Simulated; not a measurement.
The system is TaCuN2.

```
Ta Cu N
1.0
     1.56800    0.90529    5.81267
    -1.56800    0.90529    5.81267
     0.00000   -1.81057    5.81267
Ta Cu N
1 1 2
Cartesian
  0.0000 0.0000 8.7190
  0.0000 0.0000 0.0000
  0.0000 0.0000 15.3629
  0.0000 0.0000 2.0751
```

Base run:

* Program: an electronic-structure code
* Functional: r2SCAN0 form with a typed share of exact exchange
* Potentials or basis: built-in PAW
* Cutoff: 500 eV (not typed: the program's choice for these potentials)
* k mesh: 6 × 6 × 6
* Occupations: fermi-dirac, width 0.05 eV
* Spin: no spin polarisation

Its results: band gap on the k mesh 1.30 eV, indirect (least direct gap 1.69 eV); pressure 20.9 GPa; largest force 6.715 eV/Å.

Q: The run is repeated on the same cell with these changes: functional from r2SCAN0 form with a typed share of exact exchange to r2SCAN0; share of exact exchange from 0 to 0.25. What comes out?

A: Band gap on the k mesh 3.01 eV, indirect (least direct gap 3.51 eV); pressure 19.5 GPa; largest force 6.695 eV/Å.

Caveats: spin-orbit coupling is left out, which moves the levels of the heavy elements; the PAW data sets come from PBE, with cores solved anew for the run's functional, which leaves a small shift of forces and pressure; forces of over 1 eV/Å show positions far from the minimum, so gaps and moduli don't describe the material at rest; the thresholds are loose for stress (some runs).

A k mesh can miss the band edges.

Cost: of two timed runs behind this (inputs of 4 atoms), the shorter needed 5.9 s of wall time and the longer 90 s, on 2 threads of Arm Neoverse V1. Among them: r2SCAN0 single point, 90 s. Launch command: `dft run input.yaml --threads 2 --pin off --max-ram 5632MiB --backend cpu --events-out ev --progress --plain --runs-dir out`. The hosts were shared, and the program was a development build.
